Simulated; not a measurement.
**Perturbing LiInSi2O6**

Base: an entry of the Crystallography Open Database (COD), ions relaxed with PBE at fixed cell.

```xyz
20
Lattice="4.9035 -4.5275 0.0000 4.9035 4.5275 0.0000 -1.8843 0.0000 5.0424" Properties=species:S:1:pos:R:3 pbc="T T T"
Li    4.4324   -2.3311    1.2606
Li    3.4903    2.3311    3.7818
In    4.4324    3.5366    1.2606
In    3.4903   -3.5366    3.7818
Si    2.4456    0.7678    1.4113
Si    6.4193    0.7678    1.1099
Si    5.4772   -0.7678    3.6311
Si    1.5034   -0.7678    3.9325
O     0.8981    0.7570    0.8324
O     7.9667    0.7570    1.6888
O     7.0246   -0.7570    4.2101
O    -0.0440   -0.7570    3.3536
O     2.9483    2.2106    1.9043
O     5.9166    2.2106    0.6169
O     4.9745   -2.2106    3.1382
O     2.0061   -2.2106    4.4255
O     3.4190    0.2351    0.1948
O     5.4458    0.2351    2.3264
O     4.5037   -0.2351    4.8476
O     2.4769   -0.2351    2.7160
```

Atom numbers follow the list; atoms alike are taken as one site, whose name carries the number of the first.

Method: Kohn–Sham DFT, PBE, plane waves and PAW, scalar-relativistic, 420 eV cutoff, Γ-centred 4×4×4 k-points, Fermi–Dirac smearing 0.02 eV.

Q: Variant: atom 4 (In) moved by 0.05 Å along (0.000, 0.050, 0.000) Å. What happens to the gradients (10²¹ V/m²)?

A: 

```csv
site,atoms,V_zz base,η base,V_zz variant,η variant
Li1,1,-0.27,0.21,-0.27,0.19
Li2,2,-0.27,0.21,-0.27,0.19
In3,3,-3.60,0.41,-3.68,0.34
In4,4,-3.60,0.41,-4.46,0.23
Si5,"5, 6",-2.61,0.48,-2.63,0.46
Si7,"7, 8",-2.61,0.48,-2.57,0.47
O9,"9, 10",-5.65,0.79,-5.73,0.76
O11,"11, 12",-5.65,0.79,-5.59,0.82
O13,"13, 14",7.13,0.36,7.10,0.36
O15,"15, 16",7.13,0.36,7.10,0.37
O17,"17, 18",9.21,0.19,9.21,0.19
O19,"19, 20",9.21,0.19,9.21,0.19
```

The largest change of V_zz is on In4, from -3.60 to -4.46. In per cent, |V_zz| changes by +2 to +24 on In, -1 to +1 on Si, -1 to +1 on O (all sites that start above 0.5). Where |V_zz| stays above 0.1, η moves most on In4, from 0.41 to 0.23. The number of symmetry-distinct sites goes from 6 to 12.

Without spin–orbit coupling (the program notes it for In) the gradients can shift by some per cent, and by up to a factor of two, as the program warns. With these PAW files V_zz is typically within 2 to 3 % of all-electron values, but misses above 10 % occur on Li.
For the base: At this cell the principal stresses reach 5 GPa in size with PBE, which can matter for small gradients.
For the variant: The atoms aren't relaxed after the move (largest force 0.8 eV/Å).

Of two timed runs behind this (inputs of 20 atoms), the shorter took 15 s of wall time and the longer 88 s, on 4 threads of Intel Xeon Platinum 8259CL (Skylake/Cascade Lake). Launch command: `dft run input.yaml --threads 4 --pin off --max-ram 8192MiB --backend cpu --events-out ev --progress --plain --runs-dir out`. The hosts were shared with other jobs. The program was a development build.
